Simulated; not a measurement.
## An input for IrO2

System: IrO2, an experimental structure (space group P4_2/mnm); the cell holds 6 atoms. Sizeable forces remain on the atoms, so the positions aren't those of the computed minimum. Source: COD entry 1538153; it may be a high-temperature, high-pressure or metastable form.

Computed with DFT, r2SCAN, PAW, plane waves, scalar-relativistic (development build ahead of 0.2.0).

```yaml
crystal:
  lattice:
    - [4.499, 0.0, 0.0]
    - [0.0, 4.499, 0.0]
    - [0.0, 0.0, 3.146]
  atoms:
    - { symbol: Ir, position: [0.0, 0.0, 0.0] }
    - { symbol: Ir, position: [0.5, 0.5, 0.5] }
    - { symbol: O, position: [0.311, 0.311, 0.0] }
    - { symbol: O, position: [0.189, 0.811, 0.5] }
    - { symbol: O, position: [0.689, 0.689, 0.0] }
    - { symbol: O, position: [0.811, 0.189, 0.5] }
hamiltonian:
  xc: r2scan
  pseudopotentials: { kind: paw }
basis:
  ecutwfc: 500
kpoints:
  mp_grid: { grid: [5, 5, 6] }
scf:
  occupations: { method: fermi_dirac, width: 0.02 }
  lower_state_search: "off"
  mixing: { betta: 0.3 }
output:
  forces: true
  stress: true
```

Command:
```sh
dft run input.yaml --threads 2 --pin off --max-ram 5120MiB --backend cpu --events-out ev --progress --plain --runs-dir out
```

Machine: 2 threads of Arm Neoverse V1, with other jobs on the host.

Does the program run this input?

No, it refuses it: YAML parse error: error: line 23 column 13: unknown field `betta`, expected one of algorithm, preconditioner, beta, beta_mag, beta_mag_transverse, tau, ndim, q_tf, eps_inf, rho_ref, vacuum_switching, restart, globalisation, spin_hold, negative_modes [...]

What has to change?

The fault: misspelt key scf.mixing.betta. The key is scf.mixing.beta. Without it the same cell converges in 8 iterations, with no gap on the k-mesh.
